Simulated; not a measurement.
Molecular dynamics on a 2×2×2 supercell (32 atoms) of Li3Sb (Fm-3m), relaxed with r2SCAN. Forces come from PBEsol in a plane-wave code: a Nosé-Hoover thermostat at fixed volume, 1000 K, steps of 1 fs. Computed, non-magnetic; the trajectory is short and the cell small, so nothing here is a converged average.

```yaml
crystal:
  lattice:
    - [0.0, 6.542926678, 6.542926678]
    - [6.542926678, 0.0, 6.542926678]
    - [6.542926678, 6.542926678, 0.0]
  atoms:
    - { symbol: Li, position: [0.125, 0.125, 0.125] }
    - { symbol: Li, position: [0.375, 0.375, 0.375] }
    - { symbol: Li, position: [0.25, 0.25, 0.25] }
    - { symbol: Sb, position: [0.0, 0.0, 0.0] }
    - { symbol: Li, position: [0.125, 0.125, 0.625] }
    - { symbol: Li, position: [0.375, 0.375, 0.875] }
    - { symbol: Li, position: [0.25, 0.25, 0.75] }
    - { symbol: Sb, position: [0.0, 0.0, 0.5] }
    - { symbol: Li, position: [0.125, 0.625, 0.125] }
    - { symbol: Li, position: [0.375, 0.875, 0.375] }
    - { symbol: Li, position: [0.25, 0.75, 0.25] }
    - { symbol: Sb, position: [0.0, 0.5, 0.0] }
    - { symbol: Li, position: [0.125, 0.625, 0.625] }
    - { symbol: Li, position: [0.375, 0.875, 0.875] }
    - { symbol: Li, position: [0.25, 0.75, 0.75] }
    - { symbol: Sb, position: [0.0, 0.5, 0.5] }
    - { symbol: Li, position: [0.625, 0.125, 0.125] }
    - { symbol: Li, position: [0.875, 0.375, 0.375] }
    - { symbol: Li, position: [0.75, 0.25, 0.25] }
    - { symbol: Sb, position: [0.5, 0.0, 0.0] }
    - { symbol: Li, position: [0.625, 0.125, 0.625] }
    - { symbol: Li, position: [0.875, 0.375, 0.875] }
    - { symbol: Li, position: [0.75, 0.25, 0.75] }
    - { symbol: Sb, position: [0.5, 0.0, 0.5] }
    - { symbol: Li, position: [0.625, 0.625, 0.125] }
    - { symbol: Li, position: [0.875, 0.875, 0.375] }
    - { symbol: Li, position: [0.75, 0.75, 0.25] }
    - { symbol: Sb, position: [0.5, 0.5, 0.0] }
    - { symbol: Li, position: [0.625, 0.625, 0.625] }
    - { symbol: Li, position: [0.875, 0.875, 0.875] }
    - { symbol: Li, position: [0.75, 0.75, 0.75] }
    - { symbol: Sb, position: [0.5, 0.5, 0.5] }
kpoints:
  mp_grid: { grid: [2, 2, 2] }
hamiltonian:
  xc: pbesol
scf:
  occupations: { method: fermi_dirac, width: 0.086 }
md:
  ensemble: nvt_nose_hoover
  temperature: 1000
  timestep: 1.0
  n_steps: 40
  initial_velocities: maxwell_boltzmann
  seed: 9214
```

Run as `dft run input.yaml --threads 4 --pin off --max-ram 3686MiB --backend cpu --events-out ev --progress --plain --runs-dir out`. It took 4.7 min on 4 threads of Arm Neoverse V1 (shared host), load about 0.9 per core; peak host memory 2.3 GiB.

Q: How do temperature and energy develop?

A: The temperature starts at 1000 K, is lowest at step 25 (340 K, 25 fs) and ends at 596 K. The thermostat hasn't had time to restore it. The atoms start on their lattice sites with kinetic energy alone, so much of it first passes into potential energy. By the last step the atoms have moved 0.30 Å in the root mean square, the drift of the whole cell taken out, 0.69 Å at most.
```tsv
step	t (fs)	T (K)	free energy F from step 0 (meV/atom)	kinetic energy (meV/atom)	largest force (eV/Å)
0	0	1000	0.0	125.2	0.00
1	1	998	0.3	124.9	0.10
2	2	990	1.2	124.0	0.20
3	3	978	2.8	122.4	0.29
4	4	961	4.9	120.3	0.39
5	5	939	7.7	117.6	0.49
6	6	913	10.9	114.3	0.59
7	7	883	14.7	110.5	0.68
8	8	849	18.9	106.3	0.78
9	9	813	23.5	101.8	0.87
10	10	774	28.4	96.9	0.96
11	11	733	33.5	91.8	1.05
12	12	691	38.8	86.5	1.13
13	13	648	44.2	81.2	1.21
14	14	606	49.5	75.9	1.28
15	15	565	54.7	70.7	1.34
16	16	525	59.7	65.8	1.40
17	17	488	64.4	61.1	1.45
18	18	454	68.7	56.9	1.50
19	19	424	72.6	53.1	1.53
20	20	398	75.9	49.8	1.56
21	21	376	78.6	47.1	1.57
22	22	360	80.8	45.0	1.58
23	23	348	82.3	43.6	1.58
24	24	341	83.2	42.7	1.57
25	25	340	83.5	42.5	1.56
26	26	342	83.2	42.9	1.53
27	27	350	82.3	43.8	1.50
28	28	361	81.0	45.2	1.46
29	29	375	79.3	47.0	1.42
30	30	393	77.3	49.2	1.38
31	31	412	74.9	51.6	1.33
32	32	433	72.4	54.2	1.28
33	33	455	69.8	57.0	1.23
34	34	478	67.1	59.8	1.18
35	35	500	64.5	62.7	1.20
36	36	522	61.9	65.4	1.26
37	37	543	59.5	68.0	1.31
38	38	563	57.3	70.5	1.37
39	39	581	55.3	72.7	1.42
40	40	596	53.5	74.7	1.48
```

Positions (Å) and forces (eV/Å) at step 40:
```
Li   1.878   1.612   1.422    -0.147  -0.159   0.257
Li   4.946   4.820   4.682    -0.006   0.131   0.471
Li   2.855   3.789   3.088     0.257  -0.452   0.294
Sb  -0.123   0.042   0.117     0.439  -0.362  -0.397
Li   4.873   4.892   1.701     0.233  -0.001   0.053
Li   8.438   8.223   4.839    -0.382   0.048   0.114
Li   6.877   6.719   3.200    -0.211   0.038  -0.088
Sb   3.399   3.244  -0.080    -0.176   0.247  -0.189
Li   4.687   1.807   4.831    -0.014  -0.232   0.315
Li   8.098   5.131   8.082    -0.077  -0.012  -0.024
Li   6.964   3.299   6.279    -0.478   0.076   0.290
Sb   3.372  -0.012   3.292    -0.375  -0.137   0.115
Li   8.282   5.063   4.980    -0.008  -0.146  -0.309
Li  11.494   8.313   7.812    -0.096   0.283   0.778
Li  10.033   6.411   6.503    -0.013   0.122  -0.088
Sb   6.338   3.111   3.397     1.239   0.387  -0.701
Li   1.348   4.771   5.247     0.299   0.190  -0.376
Li   4.897   8.155   8.214    -0.144  -0.045  -0.042
Li   3.510   6.483   5.912    -0.011  -0.033   0.966
Sb   0.087   3.254   3.163     0.082   0.184  -0.206
Li   5.179   8.206   4.742    -0.277  -0.026   0.002
Li   8.256  11.402   8.320    -0.101  -0.048  -0.255
Li   6.467   9.630   6.613     0.103  -0.024   0.139
Sb   3.256   6.553   3.368    -0.184   0.166  -0.849
Li   5.090   5.308   8.255    -0.175  -0.803  -0.254
Li   8.040   8.064  11.422     0.508   0.260   0.220
Li   6.650   6.716  10.140    -0.208  -0.185  -0.297
Sb   3.204   3.299   6.538     0.045   0.497   0.132
Li   8.342   8.186   8.176    -0.287  -0.029   0.051
Li  11.580  11.413  11.275    -0.057   0.022   0.341
Li   9.926   9.814   9.979    -0.001  -0.062  -0.216
Sb   6.543   6.613   6.452     0.224   0.104  -0.246
```
